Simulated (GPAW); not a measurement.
A run of GPAW 26.7.0 is set up as follows.

The input run.py:

```python
from ase import Atoms
from ase.filters import FrechetCellFilter
from ase.io import write
from ase.optimize import FIRE
from ase.units import GPa
from gpaw import GPAW, PW, setup_paths

setup_paths.insert(0, '.')

atoms = Atoms(['Hf', 'Te', 'Te'],
              cell=[[3.9924001523, 0.0, 0.0],
                    [-1.9962000762, 3.457519954, 0.0],
                    [0.0, 0.0, 7.03236271]],
              scaled_positions=[[0.0, 0.0, 0.0],
                                [0.6666666667, 0.3333333333, 0.75269935],
                                [0.3333333333, 0.6666666667, 0.24730065]],
              pbc=True)

calc = GPAW(mode=PW(600),
            xc='BLYP',
            kpts={'size': (8, 8, 4), 'gamma': True},
            occupations={'name': 'fermi-dirac', 'width': 0.05},
            nbands=24,
            convergence={'density': 1e-05, 'forces': 0.0001},
            eigensolver='davidson',
            maxiter=150,
            txt='gpaw.txt')
atoms.calc = calc
opt = FIRE(FrechetCellFilter(atoms, scalar_pressure=10 * GPa), trajectory='relax.traj', logfile='-')
done = opt.run(fmax=0.01, steps=100)
calc.write('gs.gpw')
write('result.traj', atoms)
print('Converged:', done)
print('Cell:', atoms.cell.cellpar().round(4))
print('Volume:', round(atoms.get_volume(), 4))
print(atoms.get_scaled_positions().round(5))
```

Potentials or basis: PAW data sets generated in the run's folder for this functional, pw.

Launch:

```bash
$ gpaw-setup -f BLYP Hf Te
$ OMP_NUM_THREADS=1 python run.py
```

(1) What does it give for the band gap on the k mesh?

(2) Estimate the space group after relaxing (to 0.05 Å).

Results:

(1) none (metal or under the smearing width).

(2) P-3m1 (No. 164).

Caveat: the real-space grid changes only in steps as the cell moves; this functional lacks dispersion, which binds the layers, so the pressure and a relaxed spacing across them are unreliable.

Cost: the BLYP cell relaxation behind this (3 atoms in its input) took 20 min of wall time on one thread of Arm Neoverse V1. The host was shared with other jobs.
